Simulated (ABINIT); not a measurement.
A calculation with ABINIT 10.8.3 (patched build) of HoPd (ASE script, structure typed inline):

run.py

```python
import json, os
import numpy as np
from ase.units import GPa
from ase.calculators.abinit import Abinit, AbinitProfile
from ase import Atoms

atoms = Atoms(['Ho', 'Pd'],
              cell=[[3.467, 0.0, 0.0], [0.0, 3.467, 0.0], [0.0, 0.0, 3.467]],
              scaled_positions=[[0.0, 0.0, 0.0], [0.5, 0.5, 0.5]],
              pbc=True)
atoms.set_initial_magnetic_moments([4.0, 0.0])

profile = AbinitProfile(command='abinit', pp_paths=[os.path.abspath('pseudos')])
params = dict(
    pps='pawxml', xc='PBE',
    ecut=598.6505,
    pawecutdg=1197.301,
    kptopt=1,
    ngkpt=[8, 8, 8],
    nshiftk=1,
    shiftk=[0.0, 0.0, 0.0],
    ixc=11,
    nband=28,
    occopt=3,
    tsmear=0.05,
    nstep=100,
    tolvrs=1e-09,
    prtwf=0,
    prtden=0,
)

atoms.calc = Abinit(profile=profile, directory='run', **params)
energy = atoms.get_potential_energy()
forces = atoms.get_forces()
stress = atoms.get_stress()
print(f'energy {energy:.6f} eV')
print('forces (eV/A)')
print(np.round(forces, 5))
print('stress (GPa, Voigt, tension positive)', np.round(stress / GPa, 4))
json.dump(dict(energy=energy, forces=forces.tolist(), stress=stress.tolist(), cell=atoms.cell.tolist(), frac=atoms.get_scaled_positions(wrap=False).tolist()), open('results.json', 'w'))
```

Potentials or basis: JTH PAW PBE v2.0.

Launch:

```sh
$ python run.py
```

**Question.** Write the same calculation in another form: native input, structure typed inline.

**Answer.** As run:

The input run.abi:

```
# Pseudopotentials
pp_dirpath "./"
pseudos "Ho.GGA_PBE-JTH.xml, Pd.GGA_PBE-JTH.xml"

# Structure
acell 3*1.0
rprim
     6.5516804741     0.0000000000     0.0000000000
     0.0000000000     6.5516804741     0.0000000000
     0.0000000000     0.0000000000     6.5516804741
ntypat 2
znucl 67 46
natom 2
typat 1 2
xcart
     0.0000000000     0.0000000000     0.0000000000
     3.2758402370     3.2758402370     3.2758402370

# Plane-wave basis
ecut 22.0
pawecutdg 44.0

# k points
kptopt 1
ngkpt 8 8 8
nshiftk 1
shiftk 0.0 0.0 0.0

# Exchange and correlation
ixc 11

# Bands and occupations
nband 28
occopt 3
tsmear 0.05 eV

# Spin
nsppol 2
spinat
     0.0000000000     0.0000000000     4.0000000000
     0.0000000000     0.0000000000     0.0000000000

# SCF cycle
nstep 100
tolvrs 1.0e-9

# Output
iomode 3
prtwf 0
prteig 0
prtebands 0
enunit 1
prtden 1
prtvha 1
prtvclmb 1
prtpot 1
```

Potentials or basis: JTH PAW PBE v2.0.

The run is started by

```bash
$ abinit run.abi > log 2>&1
```

Both were run:

|  | ASE script, structure typed inline | native input, structure typed inline |
| --- | --- | --- |
| Pressure | 5.1 GPa | 5.1 GPa |
| Band gap on the k mesh | none (metal or under the smearing width) | none (metal or under the smearing width) |
| Net moment | 3.54 μB per cell | 3.54 μB per cell |
| Site moments | Ho +3.56; Pd -0.01 μB | Ho +3.56; Pd -0.01 μB |
| Valence electrons inside the program's atomic spheres | Ho 18.74; Pd 16.95 | Ho 18.74; Pd 16.95 |

Keys that steer only the numerical path or the files written may differ.

Caveat: the magnetic or orbital state may not be the lowest; spin-orbit coupling is left out, which moves the levels of the heavy elements; without U or exact exchange the f levels are misplaced, which can close gaps and shift moments and volumes.

Of two timed runs behind this (PBE single point; inputs of 2 atoms), the shorter needed 6.8 min of wall time and the longer 10 min, on one thread of Intel Xeon at 2.7 GHz. The hosts were shared, so the times are rough.
